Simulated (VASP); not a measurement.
Input of a VASP 6.6.1 run:

Contents of INCAR:

```
PREC = Accurate ; ENCUT = 520
EDIFF = 1E-7 ; ISMEAR = -1
SIGMA = 0.05 ; LREAL = F
LASPH = T ; NELM = 60
ALGO = Normal ; ISIF = 2
LWAVE = F ; LCHARG = T
GGA = PE ; LELF = T
LVHAR = T ; NBANDS = 10
```

File KPOINTS:

```
Automatic mesh
0
Gamma
  9 9 7
```

File POSCAR:

```
MgSi
1.0
    2.9083940000      0.0000000000      0.0000000000
    0.0000000000      2.9083940000      0.0000000000
    0.0000000000      0.0000000000      4.1034270000
Si Mg
1 1
Direct
    0.5000000000      0.5000000000      0.5000000000
    0.0000000000      0.0000000000      0.0000000000
```

Potentials or basis: VASP PAW PBE potentials, release 64 (Si, Mg).

Launch:

```bash
$ cat potpaw_PBE.64/Si/POTCAR potpaw_PBE.64/Mg/POTCAR > POTCAR
$ mpirun -np 1 vasp_std > vasp.out
```

(1) What does it give for the band gap on the k mesh?

(2) What does it give for the pressure?

Results:

(1) none (metal or under the smearing width).

(2) -0.1 GPa.

Time and hardware: the PBE single point behind this (2 atoms in its input) needed 16 s on one MPI rank of Intel Xeon Platinum 8488C (Sapphire Rapids). The host was shared with other jobs, which can slow a run.
